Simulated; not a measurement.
MnPt (P4/mmm); start Mn1↑ Mn2↓.

```
CELL_PARAMETERS angstrom
2.83000 0.00000 0.00000
0.00000 2.83000 0.00000
0.00000 0.00000 7.32000
ATOMIC_POSITIONS crystal
Mn 0.00000 0.00000 0.00000
Mn 0.00000 0.00000 0.50000
Pt 0.50000 0.50000 0.25000
Pt 0.50000 0.50000 0.75000
```

The geometry is a structure as deposited in COD, repeated to hold the magnetic orders, held fixed and not relaxed.

Settings: PBE, 11×11×4 k mesh, Fermi–Dirac smearing of 0.05 eV. PAW means the program on its default frozen-core files. Site moments are integrated in spheres about the atoms. Start moments (μB): Mn1 4, Mn2 -4.

Iteration by iteration:

| iteration | Harris–Foulkes energy less the last (meV) | density residual (eV) | M (μB) | ∫|m| (μB) |
| --- | --- | --- | --- | --- |
| 1 | -3211.179 | 3.6e+01 | 0.0000 | 6.3921 |
| 2 | -346.046 | 1.9e+00 | 0.0000 | 7.7698 |
| 3 | -11.034 | 4.2e-01 | 0.0000 | 7.8696 |
| 4 | 30.108 | 8.5e-02 | 0.0000 | 7.9819 |
| 5 | 6.733 | 7.3e-03 | 0.0000 | 8.0820 |
| 6 | 0.096 | 1.6e-03 | 0.0000 | 8.1225 |
| 7 | -0.037 | 7.7e-05 | 0.0000 | 8.1359 |
| 8 | -0.003 | 2.8e-05 | 0.0000 | 8.1354 |
| 9 | 0.000 | 1.8e-06 | 0.0000 | 8.1355 |
| 10 | 0.000 | 6.0e-08 | 0.0000 | 8.1353 |

Site moments (μB): Mn1 3.76, Mn2 -3.76, Pt3 0.00, Pt4 0.00. Cell moment 0.00 μB.

The runs typed with the search for lower states off end where their start leads. Spin–orbit coupling is left out although heavy atoms are present. These are results for the start and cell typed. The real compound can order otherwise, in a larger cell, or not at all, since semilocal functionals at zero temperature often overstate magnetism.

Cost: the run behind this (4 atoms in its input) took 5.9 s of wall time on 2 threads of Arm Neoverse V2, with a peak memory of 0.49 GiB. Launch command: `dft run input.yaml --threads 2 --pin off --max-ram 6144MiB --backend cpu --events-out ev --progress --plain --runs-dir out`. The host was shared, so the time is rough. The program was a development build.
